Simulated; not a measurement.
**LaTiO3: the effect of strain**

LaTiO3:

```
La Ti O
1.0
     3.92000    0.00000    0.00000
     0.00000    3.92000    0.00000
     0.00000    0.00000    3.76320
La Ti O
1 1 3
Cartesian
  0.0000 0.0000 0.0000
  1.9600 1.9600 1.8816
  1.9600 0.0000 1.8816
  0.0000 1.9600 1.8816
  1.9600 1.9600 0.0000
```

Measurements of this composition are mostly on another form, of space group No. 62.

Alike in all runs:

* Program: an electronic-structure code
* Task: relaxation of the atoms
* Functional: PBEsol
* Potentials or basis: built-in PAW
* Cutoff: 420 eV (not typed: the program's choice for these potentials)
* k mesh: 6 × 6 × 6
* Occupations: fermi-dirac, width 0.05 eV
* Spin: no spin polarisation
* Kind of strain: uniaxial

Each run relaxes the cell or the atoms first.

**Question.** One run gave: pressure -2.1 GPa. Which strain did it use?
A. -0.04
B. 0.04
C. -0.02
D. 0.02
E. 0

**Answer.** E.

```csv
strain,pressure (GPa)
-0.04,6.9
-0.02,2.1
-0.01,-0.1
0,-2.1
0.01,-3.9
0.02,-5.6
0.04,-8.6
```

Caveats: the relaxation stopped at its first step, so nothing moved; an odd number of electrons without spin polarisation forces a metal; a magnetic or distorted state may lie lower; the PAW data sets come from PBE, with cores solved anew for the run's functional, which leaves a small shift of forces and pressure; the thresholds are loose for stress.

Timing: 7 timed runs behind this (PBEsol relaxation; inputs of 5 atoms) needed 1.9 to 3.7 s of wall time each (median 3.4 s), on 2 threads of Arm Neoverse V1. Launch command: `dft run input.yaml --threads 2 --pin off --max-ram 5632MiB --backend cpu --events-out ev --progress --plain --runs-dir out`. The hosts were shared, so the times are rough. The program was a development build.
